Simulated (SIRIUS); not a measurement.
Input of a SIRIUS 7.12.0 run:

Contents of sirius.json:

```json
{
  "control": {
    "processing_unit": "cpu",
    "std_evp_solver_name": "lapack",
    "gen_evp_solver_name": "lapack",
    "verbosity": 2,
    "print_forces": true,
    "ortho_rf": true,
    "use_second_variation": true,
    "rmt_max": 3.0,
    "num_bands_to_print": 24,
    "save_wf": true
  },
  "parameters": {
    "electronic_structure_method": "full_potential_lapwlo",
    "xc_functionals": ["XC_GGA_X_AM05", "XC_GGA_C_AM05"],
    "core_relativity": "dirac",
    "valence_relativity": "none",
    "num_fv_states": 29,
    "smearing": "fermi_dirac",
    "smearing_width": 0.0018374661,
    "pw_cutoff": 20,
    "gk_cutoff": 3.62,
    "lmax_apw": 10,
    "lmax_rho": 8,
    "lmax_pot": 8,
    "num_mag_dims": 0,
    "auto_rmt": 0,
    "ngridk": [8, 8, 8],
    "shiftk": [0, 0, 0],
    "num_dft_iter": 80,
    "energy_tol": 1e-07,
    "density_tol": 1e-05,
    "use_symmetry": true
  },
  "settings": {"tol_ne": 1e-10},
  "iterative_solver": {"type": "exact"},
  "mixer": {"type": "anderson", "beta": 0.5, "max_history": 8},
  "unit_cell": {
    "lattice_vectors": [[0.0, 5.7806722152, 5.7806722152], [5.7806722152, 0.0, 5.7806722152], [5.7806722152, 5.7806722152, 0.0]],
    "atom_types": ["Ga", "Sb"],
    "atom_files": {"Ga": "Ga.json", "Sb": "Sb.json"},
    "atoms": {"Ga": [[-0.01545, 0.003303, 0.015737]], "Sb": [[0.752169, 0.766495, 0.743898]]}
  }
}
```

The input Ga.json:

```json
{
  "name": "gallium",
  "symbol": "Ga",
  "number": 31,
  "mass": 69.723,
  "rmin": 1e-06,
  "rmt": 2.32,
  "nrmt": 800,
  "rinf": 19.67,
  "core": "1s2s2p",
  "valence": [
    {"basis": [{"enu": -0.02, "dme": 0, "n": 0, "auto": 0}, {"enu": -0.02, "dme": 1, "n": 0, "auto": 0}]},
    {"l": 0, "n": 1, "basis": [{"enu": 0.0121, "dme": 0, "n": 0, "auto": 0}]},
    {"l": 1, "n": 2, "basis": [{"enu": 0.08, "dme": 0, "n": 0, "auto": 0}]},
    {"l": 2, "n": 3, "basis": [{"enu": 0.08, "dme": 0, "n": 0, "auto": 0}]},
    {"l": 3, "n": 4, "basis": [{"enu": 0.08, "dme": 0, "n": 0, "auto": 0}]}
  ],
  "lo": [
    {
      "l": 0,
      "basis": [{"enu": 0.0121, "dme": 0, "n": 0, "auto": 0}, {"enu": 0.0121, "dme": 1, "n": 0, "auto": 0}]
    },
    {
      "l": 0,
      "basis": [{"enu": -5.2243, "dme": 0, "n": 3, "auto": 1}, {"enu": -5.2243, "dme": 1, "n": 3, "auto": 1}]
    },
    {
      "l": 0,
      "basis": [{"enu": -5.2243, "dme": 1, "n": 3, "auto": 1}, {"enu": 0.0121, "dme": 0, "n": 0, "auto": 0}]
    },
    {"l": 1, "basis": [{"enu": 0.08, "dme": 0, "n": 0, "auto": 0}, {"enu": 0.08, "dme": 1, "n": 0, "auto": 0}]},
    {
      "l": 1,
      "basis": [{"enu": -3.4408, "dme": 0, "n": 3, "auto": 1}, {"enu": -3.4408, "dme": 1, "n": 3, "auto": 1}]
    },
    {
      "l": 1,
      "basis": [{"enu": -3.4408, "dme": 1, "n": 3, "auto": 1}, {"enu": 0.08, "dme": 0, "n": 0, "auto": 0}]
    },
    {"l": 2, "basis": [{"enu": 0.08, "dme": 0, "n": 0, "auto": 0}, {"enu": 0.08, "dme": 1, "n": 0, "auto": 0}]},
    {
      "l": 2,
      "basis": [{"enu": -0.5341, "dme": 0, "n": 3, "auto": 1}, {"enu": -0.5341, "dme": 1, "n": 3, "auto": 1}]
    },
    {
      "l": 2,
      "basis": [{"enu": -0.5341, "dme": 1, "n": 3, "auto": 1}, {"enu": 0.08, "dme": 0, "n": 0, "auto": 0}]
    },
    {"l": 3, "basis": [{"enu": 0.08, "dme": 0, "n": 0, "auto": 0}, {"enu": 0.08, "dme": 1, "n": 0, "auto": 0}]}
  ],
  "free_atom": [... radial grid and density of the free atom, the start of the SCF ...]
}
```

Sb.json

```json
{
  "name": "antimony",
  "symbol": "Sb",
  "number": 51,
  "mass": 121.76,
  "rmin": 1e-06,
  "rmt": 2.46,
  "nrmt": 800,
  "rinf": 15.52,
  "core": "1s2s2p3s3p3d",
  "valence": [
    {"basis": [{"enu": -0.02, "dme": 0, "n": 0, "auto": 0}, {"enu": -0.02, "dme": 1, "n": 0, "auto": 0}]},
    {"l": 0, "n": 1, "basis": [{"enu": -0.0181, "dme": 0, "n": 0, "auto": 0}]},
    {"l": 1, "n": 2, "basis": [{"enu": 0.08, "dme": 0, "n": 0, "auto": 0}]},
    {"l": 2, "n": 3, "basis": [{"enu": 0.08, "dme": 0, "n": 0, "auto": 0}]},
    {"l": 3, "n": 4, "basis": [{"enu": 0.08, "dme": 0, "n": 0, "auto": 0}]}
  ],
  "lo": [
    {
      "l": 0,
      "basis": [{"enu": -0.0181, "dme": 0, "n": 0, "auto": 0}, {"enu": -0.0181, "dme": 1, "n": 0, "auto": 0}]
    },
    {
      "l": 0,
      "basis": [{"enu": -5.177, "dme": 0, "n": 4, "auto": 1}, {"enu": -5.177, "dme": 1, "n": 4, "auto": 1}]
    },
    {
      "l": 0,
      "basis": [{"enu": -5.177, "dme": 1, "n": 4, "auto": 1}, {"enu": -0.0181, "dme": 0, "n": 0, "auto": 0}]
    },
    {"l": 1, "basis": [{"enu": 0.08, "dme": 0, "n": 0, "auto": 0}, {"enu": 0.08, "dme": 1, "n": 0, "auto": 0}]},
    {
      "l": 1,
      "basis": [{"enu": -3.465, "dme": 0, "n": 4, "auto": 1}, {"enu": -3.465, "dme": 1, "n": 4, "auto": 1}]
    },
    {"l": 1, "basis": [{"enu": -3.465, "dme": 1, "n": 4, "auto": 1}, {"enu": 0.08, "dme": 0, "n": 0, "auto": 0}]},
    {"l": 2, "basis": [{"enu": 0.08, "dme": 0, "n": 0, "auto": 0}, {"enu": 0.08, "dme": 1, "n": 0, "auto": 0}]},
    {
      "l": 2,
      "basis": [{"enu": -0.9718, "dme": 0, "n": 4, "auto": 1}, {"enu": -0.9718, "dme": 1, "n": 4, "auto": 1}]
    },
    {
      "l": 2,
      "basis": [{"enu": -0.9718, "dme": 1, "n": 4, "auto": 1}, {"enu": 0.08, "dme": 0, "n": 0, "auto": 0}]
    },
    {"l": 3, "basis": [{"enu": 0.08, "dme": 0, "n": 0, "auto": 0}, {"enu": 0.08, "dme": 1, "n": 0, "auto": 0}]}
  ],
  "free_atom": [... radial grid and density of the free atom, the start of the SCF ...]
}
```

Contents of sirius_start.json:

```json
{
  "control": {
    "processing_unit": "cpu",
    "std_evp_solver_name": "lapack",
    "gen_evp_solver_name": "lapack",
    "verbosity": 1,
    "print_forces": false,
    "ortho_rf": true,
    "use_second_variation": true,
    "rmt_max": 3.0,
    "num_bands_to_print": 24,
    "save_wf": false
  },
  "parameters": {
    "electronic_structure_method": "full_potential_lapwlo",
    "xc_functionals": ["XC_LDA_X", "XC_LDA_C_PW"],
    "core_relativity": "dirac",
    "valence_relativity": "none",
    "num_fv_states": 29,
    "smearing": "fermi_dirac",
    "smearing_width": 0.0055123983,
    "pw_cutoff": 20,
    "gk_cutoff": 2.9,
    "lmax_apw": 10,
    "lmax_rho": 8,
    "lmax_pot": 8,
    "num_mag_dims": 0,
    "auto_rmt": 0,
    "ngridk": [3, 3, 3],
    "shiftk": [0, 0, 0],
    "num_dft_iter": 30,
    "energy_tol": 0.01,
    "density_tol": 0.05,
    "use_symmetry": true
  },
  "settings": {"tol_ne": 1e-10},
  "iterative_solver": {"type": "exact"},
  "mixer": {"type": "anderson", "beta": 0.5, "max_history": 8},
  "unit_cell": {
    "lattice_vectors": [[0.0, 5.7806722152, 5.7806722152], [5.7806722152, 0.0, 5.7806722152], [5.7806722152, 5.7806722152, 0.0]],
    "atom_types": ["Ga", "Sb"],
    "atom_files": {"Ga": "Ga.json", "Sb": "Sb.json"},
    "atoms": {"Ga": [[-0.01545, 0.003303, 0.015737]], "Sb": [[0.752169, 0.766495, 0.743898]]}
  }
}
```

Potentials or basis: all-electron FP-LAPW (no relativity for the valence), apw+lo lean.

Run with:

```sh
$ OMP_NUM_THREADS=1 sirius.scf --input=sirius_start.json --output=start.json
$ OMP_NUM_THREADS=1 sirius.scf --input=sirius.json --output=output.json --task=1
```

(1) Estimate the largest force.

(2) Estimate the band gap on the k mesh.

Answers

(1) 0.860 eV/Å.

(2) 0.49 eV, indirect (least direct gap 0.84 eV).

Caveat: relativity is left out for the valence states, which matters for the heavier elements; the basis is light, so values aren't converged; spin-orbit coupling is left out, which moves the levels of the heavy elements.

Time and hardware: the AM05 single point behind this (2 atoms in its input) took 4.5 min of wall time on one thread of Arm Neoverse V2. The host was shared, so the time is rough.
